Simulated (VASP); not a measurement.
# NaCoO2 (R-3m) in VASP: further runs, part 2 of 3

VASP 6.6.1.

### 3 Single point, PBE, collinear spin, ferromagnetic start

Input file INCAR:

```
PREC = Accurate
ENCUT = 520
EDIFF = 1E-7
ISMEAR = 0
SIGMA = 0.011
LREAL = False
LASPH = True
NELM = 120
ALGO = Fast
ISIF = 2
LWAVE = False
LCHARG = False
ISPIN = 2
MAGMOM = 2 0 0 0
LORBIT = 11
LMAXMIX = 4
GGA = PE
```

Input file KPOINTS:

```
regular mesh
0
Gamma
  11 11 11
```

Input file POSCAR:

```
NaCoO2
1.0
    1.4406845822      0.8317796313      5.1466551420
   -1.4406845822      0.8317796313      5.1466551420
    0.0000000000     -1.6635592627      5.1466551420
Co Na O
1 1 2
Direct
    0.5000000000      0.5000000000      0.5000000000
    0.0000000000      0.0000000000      0.0000000000
    0.7694070600      0.7694070600      0.7694070600
    0.2305929400      0.2305929400      0.2305929400
```

Potentials or basis: VASP PAW PBE potentials, release 64 (Co, Na_pv, O).

Launch:

```sh
> cat potpaw_PBE.64/Co/POTCAR potpaw_PBE.64/Na_pv/POTCAR potpaw_PBE.64/O/POTCAR > POTCAR
> mpirun -np 1 vasp_std > vasp.out
```

OUTCAR:

```text
PREC = Accurate
   ENCUT = 520
   EDIFF = 1E-7
   ISMEAR = 0
   LREAL = False
   LASPH = True
   NELM = 120
   ISIF = 2
   ISPIN = 2
   LORBIT = 11
   GGA = PE

 ion  position               nearest neighbor table
   1  0.500  0.500  0.500-   4 1.93   3 1.93   4 1.93   4 1.93   3 1.93   3 1.93
   2  0.000  0.000  0.000-   3 2.30   4 2.30   3 2.30   3 2.30   4 2.30   4 2.30
   3  0.769  0.769  0.769-   1 1.93   1 1.93   1 1.93   2 2.30   2 2.30   2 2.30
   4  0.231  0.231  0.231-   1 1.93   1 1.93   1 1.93   2 2.30   2 2.30   2 2.30

  LATTYP: Found a trigonal (rhomboedric) cell.
 ALAT       =     5.4088343080
 COS(alpha) =     0.8581071678

  Lattice vectors:

 A1 = (   1.4406845822,   0.8317796313,   5.1466551420)
 A2 = (  -1.4406845822,   0.8317796313,   5.1466551420)
 A3 = (   0.0000000000,  -1.6635592627,   5.1466551420)

Analysis of symmetry for initial positions (statically):
=====================================================================
 Subroutine PRICEL returns:
 Original cell was already a primitive cell.

 Routine SETGRP: Setting up the symmetry group for a
 trigonal (rhombohedral) supercell.

 Subroutine GETGRP returns: Found 12 space group operations
 (whereof 12 operations were pure point group operations)
 out of a pool of 12 trial point group operations.

The static configuration has the point symmetry D_3d.

Analysis of symmetry for dynamics (positions and initial velocities):
=====================================================================
 Subroutine PRICEL returns:
 Original cell was already a primitive cell.

 Routine SETGRP: Setting up the symmetry group for a
 trigonal (rhombohedral) supercell.

 Subroutine GETGRP returns: Found 12 space group operations
 (whereof 12 operations were pure point group operations)
 out of a pool of 12 trial point group operations.

The dynamic configuration has the point symmetry D_3d.

Analysis of structural, dynamic, and magnetic symmetry:
=====================================================================
 Subroutine PRICEL returns:
 Original cell was already a primitive cell.

 Routine SETGRP: Setting up the symmetry group for a
 trigonal (rhombohedral) supercell.

 Subroutine GETGRP returns: Found 12 space group operations
 (whereof 12 operations were pure point group operations)
 out of a pool of 12 trial point group operations.

The overall configuration has the point symmetry D_3d.

 Subroutine INISYM returns: Found 12 space group operations
 (whereof 12 operations are pure point group operations),
 and found     1 'primitive' translations

----------------------------------------------------------------------------------------

                                     Primitive cell

  volume of cell :      37.0044

  direct lattice vectors                    reciprocal lattice vectors
     1.440684582  0.831779631  5.146655142     0.347057230  0.200373585  0.064766984
    -1.440684582  0.831779631  5.146655142    -0.347057230  0.200373585  0.064766984
     0.000000000 -1.663559263  5.146655142     0.000000000 -0.400747170  0.064766984

  length of vectors
     5.408834308  5.408834308  5.408834308     0.405947111  0.405947111  0.405947111

  position of ions in fractional coordinates (direct lattice)
     0.500000000  0.500000000  0.500000000
     0.000000000  0.000000000  0.000000000
     0.769407060  0.769407060  0.769407060
     0.230592940  0.230592940  0.230592940

  ion indices of the primitive-cell ions
   primitive index   ion index
[... 82 lines left out ...]
   ISIF   =      2    stress and relaxation
   ISYM   =      2    0-nonsym 1-usesym 2-fastsym
   POTIM  = 0.5000    time-step for ionic-motion
   TEBEG  =    0.0;   TEEND  =   0.0 temperature during run
   PSTRESS=    0.0 pullay stress
   NELECT =      28.0000    total number of electrons
   NUPDOWN=      -1.0000    fix difference up-down
   EMIN   =  10.00;   EMAX   =-10.00  energy-range for DOS
   EFERMI =   0.00;   METHOD = LEGACY
   ISMEAR =     0;   SIGMA  =   0.01  broadening in eV -4-tet -1-fermi 0-gaus
   EFERMI_NEDOS =   21; number of points for ismear=-14 and -15
   IALGO  =     68    algorithm
   IMIX   =      4    mixing-type and parameters
     AMIX     =   0.40;   BMIX     =  1.00
     AMIX_MAG =   1.60;   BMIX_MAG =  1.00
  volume/ion in A,a.u.               =       9.25        62.43
  Fermi-wavevector in a.u.,A,eV,Ry     =   1.491797  2.819087 30.279190  2.225458
  Thomas-Fermi vector in A             =   2.604406
   LORBIT       =     11    0 simple, 1 ext, 2 COOP (PROOUT), +10 PAW based schemes
   GGA     = PE    functional components
   LHFCALC =     F    Hartree Fock is set to
   AEXX    =    0.0000 exact exchange contribution
   IVDW    =     0    specifies the selected vdW correction
   LEPSILON=     F    determine dielectric tensor
   LRPA    =     F    only Hartree local field effects (RPA)
 spin polarized calculation
 RMM-DIIS sequential band-by-band and
 Gauss-broadening in eV      SIGMA  =   0.01
  energy-cutoff  :      520.00
  volume of cell :       37.00
 maximum number of plane-waves:      1021
   NGX = 21   NGY = 21   NGZ = 21

 number of electron      28.0000008 magnetization       0.0011850

 number of electron      28.0000008 magnetization      -0.0000713

 Free energy of the ion-electron system (eV)
  ---------------------------------------------------
  ext. energy  EPLUGINS =         0.00000000
  ---------------------------------------------------
  free energy    TOTEN  =       -23.51803656 eV

  energy without entropy =      -23.51803656  energy(sigma->0) =      -23.51803656

 E-fermi :   6.0295     XC(G=0): -11.6552

 val. band max:        5.9396000568   @ k =  -0.4545   0.3636   0.3636
 cond. band min:       6.9129179279   @ k =  -0.4545   0.2727   0.2727
 fundamental gap:      0.9733178711
 Fermi energy:         6.0294705332

 spin component 1

 k-point     1 :       0.0000    0.0000    0.0000
  band No.  band energies     occupation
      1     -17.2676      1.00000
      2     -17.0565      1.00000
      3     -17.0565      1.00000
      4     -14.0056      1.00000
      5     -12.0861      1.00000
      6      -0.7709      1.00000
[... 517 lines left out ...]
     18      16.0933      0.00000
     19      17.7581      0.00000

 [... further k-points ...]

 spin component 2

 k-point     1 :       0.0000    0.0000    0.0000
  band No.  band energies     occupation
      1     -17.2676      1.00000
      2     -17.0565      1.00000
      3     -17.0565      1.00000
      4     -14.0055      1.00000
      5     -12.0861      1.00000
      6      -0.7709      1.00000
[... 517 lines left out ...]
     18      16.0931      0.00000
     19      17.7545      0.00000

 [... further k-points ...]

------------------------ aborting loop because EDIFF is reached ----------------------------------------

  FORCE on cell =-STRESS in cart. coord.  units (eV):
  Direction    XX          YY          ZZ          XY          YZ          ZX
  --------------------------------------------------------------------------------------
  -------------------------------------------------------------------------------------
  Total        1.7165121      1.7165121      1.0998412      0.0000000     -0.0000000      0.0000000
  in kB       74.3197002     74.3197002     47.6197459      0.0000000     -0.0000000      0.0000000
  external PRESSURE =      65.4197154 kB  Pullay stress =       0.0000000 kB

 VOLUME and BASIS-vectors are now :
 -----------------------------------------------------------------------------
  energy-cutoff  :      520.00
  volume of cell :       37.00
      direct lattice vectors                 reciprocal lattice vectors
     1.440684582  0.831779631  5.146655142     0.347057230  0.200373585  0.064766984
    -1.440684582  0.831779631  5.146655142    -0.347057230  0.200373585  0.064766984
     0.000000000 -1.663559263  5.146655142     0.000000000 -0.400747170  0.064766984

 POSITION                                       TOTAL-FORCE (eV/Angst)
 -----------------------------------------------------------------------------------
      0.00000     -0.00000      7.71998         0.000000      0.000000      0.000000
      0.00000      0.00000      0.00000        -0.000000      0.000000      0.000000
      0.00000     -0.00000     11.87962        -0.000000     -0.000000      0.043291
      0.00000     -0.00000      3.56035        -0.000000      0.000000     -0.043291
 -----------------------------------------------------------------------------------
    total drift:                               -0.000000     -0.000000      0.000000

  FREE ENERGIE OF THE ION-ELECTRON SYSTEM (eV)
  ---------------------------------------------------
  free  energy   TOTEN  =       -23.5180365586 eV

  energy  without entropy=      -23.5180365586  energy(sigma->0) =      -23.51803656

 total charge

# of ion       s       p       d       tot
------------------------------------------
    1        0.416   0.629   7.297   8.342
    2        0.073   6.015   0.000   6.088
    3        1.557   3.456   0.000   5.013
    4        1.557   3.456   0.000   5.013
--------------------------------------------------
tot          3.604  13.555   7.297  24.457

 magnetization (x)

# of ion       s       p       d       tot
------------------------------------------
    1       -0.000  -0.000  -0.000  -0.000
    2        0.000   0.000   0.000   0.000
    3        0.000   0.000   0.000   0.000
    4        0.000   0.000   0.000   0.000
--------------------------------------------------
tot         -0.000   0.000  -0.000  -0.000
```

OSZICAR:

```text
N       E                     dE             d eps       ncg     rms          rms(c)
DAV:   1     0.268142927536E+03    0.26814E+03   -0.14690E+04 11280   0.193E+03
DAV:   2    -0.276436210324E+00   -0.26842E+03   -0.25436E+03 11641   0.440E+02
DAV:   3    -0.285181416776E+02   -0.28242E+02   -0.27699E+02 12455   0.151E+02
DAV:   4    -0.293004204348E+02   -0.78228E+00   -0.77910E+00 12410   0.266E+01
[... 10 lines left out ...]
RMM:  15    -0.235180343555E+02   -0.22696E-04   -0.40710E-05 16303   0.550E-02    0.154E-02
RMM:  16    -0.235180357002E+02   -0.13447E-05   -0.13385E-05 17786   0.275E-02    0.594E-03
RMM:  17    -0.235180363094E+02   -0.60917E-06   -0.36278E-06 17001   0.129E-02    0.475E-03
RMM:  18    -0.235180365169E+02   -0.20751E-06   -0.78263E-07 12523   0.649E-03    0.234E-03
RMM:  19    -0.235180365586E+02   -0.41788E-07   -0.18774E-07  8552   0.405E-03
   1 F= -.23518037E+02 E0= -.23518037E+02  d E =-.270071E-33  mag=    -0.0000
```

It took 6 min on 1 thread of Intel Xeon 6975P-C (Granite Rapids), shared host; peak memory 0.42 GiB.

What came out:

| Property | Result |
| --- | --- |
| Free energy | -23.5180 eV |
| Pressure | 6.5 GPa |
| Largest force | 0.043 eV/Å |
| Band gap on the k mesh | 0.97 eV, indirect (least direct gap 1.06 eV) |
| Net moment | 0.00 μB per cell |
| Valence electrons inside the program's atomic spheres | Co 8.34; Na 6.09; O 5.01 |

Forces on the atoms (eV/Å):
```
Co   0.000  0.000  0.000
Na   0.000  0.000  0.000
O    0.000  0.000  0.043
O    0.000  0.000 -0.043
```

Stress tensor (GPa, compression positive):
```
7.43 0.00 0.00
0.00 7.43 0.00
0.00 0.00 4.76
```

Caveat: the starting moments collapsed, and a magnetic state may lie lower; an odd mesh through Γ misses points on the zone boundary, where band edges often lie.

(Continued in part 3 of 3.)
